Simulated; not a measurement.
In3Se: moving Se off its site

In3Se, Pm-3m, a = 4.588 Å. The structure is a Materials Project entry; whether it is the stable form wasn't checked. The program: PBEsol+D3(BJ), PAW, 420 eV, Γ-centred 10×10×10 mesh on 4 atoms, Gaussian smearing 0.15 eV; no spin polarisation.

```xyz
4
Lattice="4.5879 0.0000 0.0000 0.0000 4.5879 0.0000 0.0000 0.0000 4.5879" Properties=species:S:1:pos:R:3 pbc="T T T"
In    0.0000    2.2939    2.2939
In    2.2939    0.0000    2.2939
In    2.2939    2.2939    0.0000
Se    0.0000    0.0000    0.0000
```

Atom 4 (Se) moves by x along the unit vector (0.707, -0.707, 0.000), with its periodic images; all else is held. y is the free energy of the cell over the start, F the force along the path summed over the moved atoms. Symmetry makes y even in x.

| x (Å) | y (meV) | F (eV/Å) |
| --- | --- | --- |
| -0.5000 | ? | ? |
| -0.2500 | 17.9 | 0.16 |
| 0.0000 | 0.0 | 0.00 |
| 0.0625 | 1.0 | -0.03 |
| 0.1250 | 4.1 | -0.07 |
| 0.1875 | 9.5 | -0.11 |
| 0.3125 | 30.0 | -0.23 |
| 0.3750 | 47.1 | -0.32 |
| 0.4375 | 70.9 | -0.44 |

Task: Fit y = c2 x² + c4 x⁴ to the energies of the other rows, give the force constant, and predict energy and force of the missing row.

Result: Least squares on the rows shown. y = 243.3 x² + 661.1 x⁴. The force constant is 2 c2 = 0.487 eV/Å² (for all images moving together, not for a lone atom). The force −dy/dx at the missing row is 0.57 eV/Å (computed 0.61). At x = -0.5000 the fit asked for gives 102.1 meV. The run gave 103.5 meV, so the fit is 1.4 meV too low, 1.4 % of the span of the series, against an rms of 0.1 meV on the fitted rows. The row lies outside the fitted range. With a term in x⁶ added, a fit to the same known rows predicts 103.8 meV, so most of the miss is curvature that the known rows already hold.

Spin polarisation was left out, and a magnetic state may lie lower.

Cost: 9 runs of about 3.4 core-minutes in all, on Intel Xeon 6975P-C (Granite Rapids) (shared hosts).